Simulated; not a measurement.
Crystal: CuCl2.

```
CELL_PARAMETERS angstrom
-2.25486 2.25486 6.85990
2.25486 -2.25486 6.85990
2.25486 2.25486 -6.85990
ATOMIC_POSITIONS crystal
Cu 0.00000 0.00000 0.00000
Cl 0.00000 0.50000 0.50000
Cl 0.50000 0.00000 0.50000
```

Measurements of this composition are mostly on another form, of space group No. 12.

- Program: an electronic-structure code
- Task: relaxation of cell and atoms
- Functional: r2SCAN
- Dispersion: D3(BJ)-ATM
- Potentials or basis: built-in PAW
- Cutoff: 500 eV (not typed: the program's choice for these potentials)
- k mesh: 8 × 8 × 8
- Occupations: fermi-dirac, width 0.05 eV
- Spin: no spin polarisation

At the start: volume 46.50 Å³/atom.

Q: How do energy, volume and symmetry change on relaxing?

A: It ends after 16 steps and the volume is 24.51 Å³/atom (-47.3 %); space group I4/mmm (No. 139, to 0.05 Å).

Step by step:
```tsv
step	energy change (eV)	largest force (eV/Å)	volume (Å³)
1	0.0000	0.0000	139.51
2	-0.0024	0.0000	138.32
3	-0.0040	0.0000	136.20
4	-0.0081	0.0000	131.62
5	-0.0093	0.0000	129.78
6	-0.0139	0.0000	122.65
7	-0.0233	0.0000	115.84
8	-0.0372	0.0000	109.21
9	-0.0566	0.0000	102.79
10	-0.0830	0.0000	96.29
11	-0.1174	0.0000	89.74
12	-0.1584	0.0000	83.16
13	-0.1959	0.0000	76.52
14	-0.2043	0.0000	73.78
15	-0.2045	0.0000	73.53
16	-0.2022	0.0000	73.53
```

Final structure:
```
Cu Cl
1.0
    -2.24149    2.24149    3.65851
     2.24149   -2.24149    3.65851
     2.24149    2.24149   -3.65851
Cu Cl
1 2
Direct
  0.00000 0.00000 0.00000
  0.00000 0.50000 0.50000
  0.50000 0.00000 0.50000
```

Caveat: the volume moved by over 15 %; the plane-wave basis is chosen anew once the cell has moved, so the energies of steps on either side of that aren't comparable; an odd number of electrons without spin polarisation forces a metal; a magnetic or distorted state may lie lower; the run has no spin polarisation; pairwise dispersion overbinds metals, which lowers pressure and volume; the PAW data sets come from PBE, with cores solved anew for the run's functional, which leaves a small shift of forces and pressure.

The run behind this (3 atoms in its input) needed 6 min of wall time on 2 threads of AMD EPYC 7R43 (Zen 3), with a peak memory of 0.92 GiB. Command: `dft run input.yaml --threads 2 --pin off --max-ram 5632MiB --backend cpu --events-out ev --progress --plain --runs-dir out`. The host was shared, and the program was a development build.
